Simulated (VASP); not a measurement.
# Ca8SF15 (a cell with a defect) (Fluorite): single point with PBE

The system is Ca8SF15 (a cell with a defect) (Fluorite).

```
Ca S F
1.0
     0.00000    5.46200    5.46200
     5.46200    0.00000    5.46200
     5.46200    5.46200    0.00000
Ca S F
8 1 15
Direct
  0.99453 0.99453 0.99453
  0.99453 0.99453 0.51641
  0.99453 0.51641 0.99453
  0.99685 0.50105 0.50105
  0.51641 0.99453 0.99453
  0.50105 0.99685 0.50105
  0.50105 0.50105 0.99685
  0.50105 0.50105 0.50105
  0.12500 0.12500 0.12500
  0.12346 0.12346 0.62654
  0.12346 0.62654 0.12346
  0.12346 0.62654 0.62654
  0.62654 0.12346 0.12346
  0.62654 0.12346 0.62654
  0.62654 0.62654 0.12346
  0.62500 0.62500 0.62500
  0.37500 0.37500 0.37500
  0.39050 0.39050 0.85950
  0.39050 0.85950 0.39050
  0.39050 0.85950 0.85950
  0.85950 0.39050 0.39050
  0.85950 0.39050 0.85950
  0.85950 0.85950 0.39050
  0.87500 0.87500 0.87500
```

```
Program                : VASP 6.6.1
Task                   : single point
Functional             : PBE
Potentials or basis    : VASP PAW PBE potentials, release 64 (Ca_sv, S, F)
Cutoff                 : 520 eV
k mesh                 : 3 × 3 × 3
Occupations            : fermi-dirac, width 0.01 eV
Spin                   : no spin polarisation
Dipole correction      : no
Charge                 : -1
Further INCAR settings : LREAL = Auto; ALGO = Normal; EDIFF = 1e-06; NBANDS = 114; NELECT = 192.0
```

The largest force is 0.042 eV/Å and the band gap on the k mesh is 4.62 eV, direct.

Forces on the atoms (eV/Å):
```
Ca  -0.008 -0.008 -0.008
Ca   0.008  0.008 -0.008
Ca   0.008 -0.008  0.008
Ca  -0.022  0.022  0.022
Ca  -0.008  0.008  0.008
Ca   0.022 -0.022  0.022
Ca   0.022  0.022 -0.022
Ca  -0.022 -0.022 -0.022
S    0.000  0.000  0.000
F    0.000  0.000  0.027
F    0.000  0.027  0.000
F   -0.027  0.000  0.000
F    0.027  0.000  0.000
F    0.000 -0.027  0.000
F    0.000  0.000 -0.027
F    0.000  0.000  0.000
F    0.000  0.000  0.000
F    0.000  0.000 -0.042
F    0.000 -0.042  0.000
F    0.042  0.000  0.000
F   -0.042  0.000  0.000
F    0.000  0.042  0.000
F    0.000  0.000  0.042
F    0.000  0.000  0.000
```

Levels at points of the mesh, in eV from the valence-band top:
| k point | band 92 | band 93 | band 94 | band 95 | band 96 | band 97 | band 98 | band 99 | band 100 | band 101 |
| --- | --- | --- | --- | --- | --- | --- | --- | --- | --- | --- |
| (0.00, 0.00, 0.00) | -2.86 | -2.86 | 0.00 | 0.00 | 0.00 | 4.62 | 5.27 | 5.27 | 5.27 | 6.09 |

Wall time 8.5 min on 1 thread of Intel(R) Xeon(R) Platinum 8259CL CPU @ 2.50GHz (Skylake/Cascade Lake), with other jobs on the host, peak memory 0.53 GiB.

Caveat: the cell carries a net charge on a neutralising background, which shifts energy and pressure; the cell is charged against a uniform background, so pressure and absolute levels hang on convention. A hybrid or GW would open this gap; PBE tends to underestimate it.
